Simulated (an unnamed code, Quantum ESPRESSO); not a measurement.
Given: the input of a run of Quantum ESPRESSO 7.5 on LaS. Atoms were shifted at random by some hundredths of an Å from the given cell, which wasn't relaxed again for these runs. 

The input pw.in:

```
&CONTROL
  calculation = 'scf'
  prefix = 'pwscf'
  outdir = './tmp'
  pseudo_dir = './pseudo'
  tprnfor = .true.
  tstress = .true.
  disk_io = 'nowf'
/
&SYSTEM
  ibrav = 0
  nat = 2
  ntyp = 2
  ecutwfc = 45
  ecutrho = 360
  nbnd = 15
  occupations = 'smearing'
  smearing = 'fd'
  degauss = 0.00367493
/
&ELECTRONS
  conv_thr = 4d-10
  electron_maxstep = 120
  mixing_beta = 0.5
/
ATOMIC_SPECIES
La   138.9055 la_pbesol_v1.uspp.F.UPF
S     32.0600 s_pbesol_v1.4.uspp.F.UPF
CELL_PARAMETERS angstrom
   0.0000000000    2.9270000000    2.9270000000
   2.9270000000    0.0000000000    2.9270000000
   2.9270000000    2.9270000000    0.0000000000
ATOMIC_POSITIONS crystal
La    -0.0037780000    0.0129940000   -0.0096830000
S      0.5166610000    0.4943620000    0.4916750000
K_POINTS automatic
8 8 8 0 0 0
```

Potentials or basis: GBRV 1.5 PBEsol.

Run with:

```bash
$ OMP_NUM_THREADS=1 mpirun -n 2 pw.x -nk 2 -in pw.in > pw.out
```

**Question.** Translate it to the unnamed code. Potentials or basis there: all-electron LAPW, scalar-relativistic.

**Answer.** As run (cutoffs and basis follow the program's own potentials, and thresholds, step limits or extra output files can differ):

Contents of input.yaml:

```yaml
crystal:
  lattice:
    - [0.0, 2.927, 2.927]
    - [2.927, 0.0, 2.927]
    - [2.927, 2.927, 0.0]
  atoms:
    - { symbol: La, position: [-0.003778, 0.012994, -0.009683] }
    - { symbol: S, position: [0.516661, 0.494362, 0.491675] }
kpoints:
  mp_grid: { grid: [8, 8, 8] }
scf:
  occupations: { method: fermi_dirac, width: 0.05 }
hamiltonian:
  xc: pbesol
  pseudopotentials: { kind: all_electron, lapw: { basis_error: 0.001 } }
output:
  forces: true
  stress: true
  eigenvalues: true
  populations: true
```

Potentials or basis: all-electron LAPW, scalar-relativistic.

The run is started by

```console
$ dft run input.yaml --threads 2 --pin off --max-ram 6144MiB --backend cpu --events-out ev --progress --plain --runs-dir out
```

Both were run:

|  | Quantum ESPRESSO | unnamed code |
| --- | --- | --- |
| Pressure | -1.9 GPa | -1.8 GPa |
| Largest force | 0.514 eV/Å | 0.513 eV/Å |

Where the unnamed code's input types no cutoff or centring, it takes its own default and a Γ-centred mesh.

Pressure is positive in compression.

Wall-clock times with 2 atoms in the input: PBEsol single point in the unnamed code, 30 s on 2 threads, on Arm Neoverse V2. The hosts were shared, so the times are rough. The unnamed code was a development build.
